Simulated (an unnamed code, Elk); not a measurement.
# unnamed-code LAPW against Elk on Pb

```yaml
crystal:
  lattice:
    - [-1.97966, 1.97966, 1.97966]
    - [1.97966, -1.97966, 1.97966]
    - [1.97966, 1.97966, -1.97966]
  atoms:
    - { symbol: Pb, position: [0.00000, 0.00000, 0.00000] }
```

Conventional cell: a = 3.959 Å, b = 3.959 Å, c = 3.959 Å, α = 90.00°, β = 90.00°, γ = 90.00°. Around Pb (atom 1) lie 8 Pb at 3.43 Å.

Structure from Materials Project entry mp-22692 (possibly hypothetical), not relaxed further.

Spin–orbit coupling is left out, though it moves levels of the heavy atoms by tenths of an eV or more.

All numbers are computed: DFT, PBE, all-electron LAPW, scalar-relativistic (unnamed code); DFT, PBE, all-electron APW+lo, Dirac cores, scalar-relativistic bands (Elk 11.2.3 with local patches).

For LAPW: a Γ-centred 13×13×13 k mesh, Fermi–Dirac smearing of 0.08 eV, basis error target 0.25 meV/atom, no spin polarisation. Elk uses a Γ-centred 10×10×10 k mesh, Fermi–Dirac smearing of 0.0816 eV, R·Kmax = 8 on the mean sphere radius, lmax = 10.

Levels are in eV from the Fermi level of each run, named by the unnamed code's filling and matched by band index.

Problem. Give the gap or its absence and band levels at some symmetry points as each program finds them.

Solution. Gap: none: bands cross the Fermi level, a metal.
```tsv
quantity	unnamed code	Elk	difference
third level below zero at N (0.000, 0.000, 0.500)	-16.769	-16.665	+0.104
highest filled level at N (0.000, 0.000, 0.500)	-3.956	-3.924	+0.032
lowest empty level at N (0.000, 0.000, 0.500)	3.380	3.425	+0.045
third level below zero at H (0.500, -0.500, 0.500)	-0.360	-0.328	+0.032
third level below zero at P (0.250, 0.250, 0.250)	-1.018	-0.982	+0.036
```

Problem. How closely do the listed levels (all under 8 eV) agree, and where least?

Solution. On average within 50 meV; the largest difference is 104 meV, for the third level below zero at N (0.000, 0.000, 0.500). Mesh, smearing or basis can differ between the runs, so the differences give a measure of numerical error and don't rank the programs.

Wall times: unnamed code, 13 s on one thread of Arm Neoverse V2. Each time covers all that its run computed. Some hosts were shared, so the times are rough. The unnamed code was a development build.
